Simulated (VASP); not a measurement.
Runs of VASP 6.6.1 on WO3. Symmetry: P4/nmm, No. 129, tetragonal system. The conventional cell has a = 5.303 Å, b = 5.303 Å, c = 3.935 Å, α = 90.00°, β = 90.00°, γ = 90.00°. W (site symmetry 4mm) is surrounded by 5 O at 1.73 to 1.89 Å. Around O (site symmetry 4mm) lie 1 W at 1.73 Å. Around O (site symmetry 2/m) lie 2 W at 1.89 Å. 

| level | gap on the mesh (eV) | pressure (GPa) | relaxed volume (Å³/atom) | largest force (eV/Å) |
| --- | --- | --- | --- | --- |
| revPBE+D4 | 0.62 | 0.0 | (c) | - |
| PBEsol+rVV10 | (a) | 0.0 | 13.89 | 0.01 |
| RPBE+D3(BJ) | 0.63 | 0.0 | 14.20 | 0.01 |
| revPBE+D3 | (b) | 0.0 | 14.34 | 0.01 |
| RPBE+D4 | 0.63 | 0.0 | 14.18 | 0.01 |

Alike in all rows: task relaxation of cell and atoms; potentials or basis VASP PAW PBE potentials, release 64 (W_sv, O); no spin polarisation; cell relaxed; k mesh 5 × 5 × 7; cutoff (eV) 600; smearing fermi-dirac 0.05 eV.

**Question.** Estimate the missing entries.

**Answer.** (a) 0.54; (b) 0.61; (c) 14.13.

Caveats: the PAW data sets were made with another functional, which shifts forces and pressure a little; spin-orbit coupling is left out, which moves the levels of the heavy elements; an odd mesh through Γ misses points on the zone boundary, where band edges often lie.

A k mesh can miss the band edges, and the runs leave out spin-orbit coupling on W.

Timing: 5 timed runs behind this (inputs of 8 atoms) took 4.6 to 15 min of wall time each (median 12 min), on one MPI rank of Intel Xeon 6975P-C (Granite Rapids). For example: RPBE+D4 cell relaxation, 4.6 min; revPBE+D4 cell relaxation, 5.2 min; revPBE+D3 cell relaxation, 14 min; RPBE+D3(BJ) cell relaxation, 15 min. Launch command: `mpirun -np 1 vasp_std > vasp.out`. This isn't a like-for-like benchmark. The hosts were shared with other jobs.
